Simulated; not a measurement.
The system is LiSi.

```
Si Li
1.0
     0.00000    3.11061    3.11061
     3.11061    0.00000    3.11061
     3.11061    3.11061    0.00000
Si Li
2 2
Direct
  0.50000 0.50000 0.50000
  0.75000 0.75000 0.75000
  0.25000 0.25000 0.25000
  0.00000 0.00000 0.00000
```

The cell comes from a database or a generator and needn't be the stable form of this composition.

- Program: an electronic-structure code
- Task: relaxation of cell and atoms
- Functional: PBE
- Potentials or basis: built-in PAW
- Cutoff: 420 eV (not typed: the program's choice for these potentials)
- k mesh: 5 × 5 × 5
- Occupations: fermi-dirac, width 0.05 eV
- Spin: no spin polarisation

At the start: volume 15.05 Å³/atom.

Task: How do energy, volume and symmetry change on relaxing?

Result: It ends after 4 steps and the volume is 14.42 Å³/atom (-4.2 %); space group Fd-3m (No. 227, to 0.05 Å).

Step by step:
| step | energy change (eV) | largest force (eV/Å) | volume (Å³) |
| --- | --- | --- | --- |
| 1 | 0.0000 | 0.0000 | 60.20 |
| 2 | -0.0143 | 0.0000 | 58.12 |
| 3 | -0.0147 | 0.0000 | 57.69 |
| 4 | -0.0145 | 0.0000 | 57.69 |

Final structure:
```
CELL_PARAMETERS angstrom
0.00000 3.06677 3.06677
3.06677 0.00000 3.06677
3.06677 3.06677 0.00000
ATOMIC_POSITIONS crystal
Si 0.50000 0.50000 0.50000
Si 0.75000 0.75000 0.75000
Li 0.25000 0.25000 0.25000
Li 0.00000 0.00000 0.00000
```

Caveat: the plane-wave basis is chosen anew once the cell has moved, so the energies of steps on either side of that aren't comparable.

Run time: the PBE cell relaxation behind this (4 atoms in its input) took 1.9 s (wall time) on 2 threads of Intel Xeon at 2.7 GHz, with a peak memory of 0.33 GiB. Command: `dft run input.yaml --threads 2 --pin off --max-ram 5632MiB --backend cpu --events-out ev --progress --plain --runs-dir out`. The host was shared, so the time is rough. The program was a development build.
